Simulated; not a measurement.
The system is ZrH2.

```xyz
3
Lattice="0.0000 2.4092 2.4092 2.4092 0.0000 2.4092 2.4092 2.4092 0.0000" Properties=species:S:1:pos:R:3 pbc="T T T"
Zr    0.0000    0.0000    0.0000
H     1.2046    1.2046    1.2046
H     3.6138    3.6138    3.6138
```

The cell is a database's computed one.

Base run:

| Item | Value |
| --- | --- |
| Program | unnamed code |
| Functional | r2SCAN |
| Potentials or basis | all-electron LAPW, scalar-relativistic |
| Cutoff | 226 eV |
| Density cutoff | 904 eV |
| Basis error allowed | 0.002 eV/atom |
| k mesh | 10 × 10 × 10 |
| Occupations | fermi-dirac, width 0.05 eV |
| Spin | no spin polarisation |

Its results: pressure -1.6 GPa.

**Question.** The run is repeated on the same cell with these changes: functional from r2SCAN to PBEsol. What comes out?

**Answer.** Pressure -4.6 GPa.

Not every run made on this cell is shown here.

Wall time of the runs with 3 atoms in the input: PBEsol band structure, 3.1 s; r2SCAN band structure, 4 s. They ran on 2 threads of Intel Xeon Platinum 8488C (Sapphire Rapids). This isn't a like-for-like benchmark. The hosts were shared with other jobs. The program was a development build.
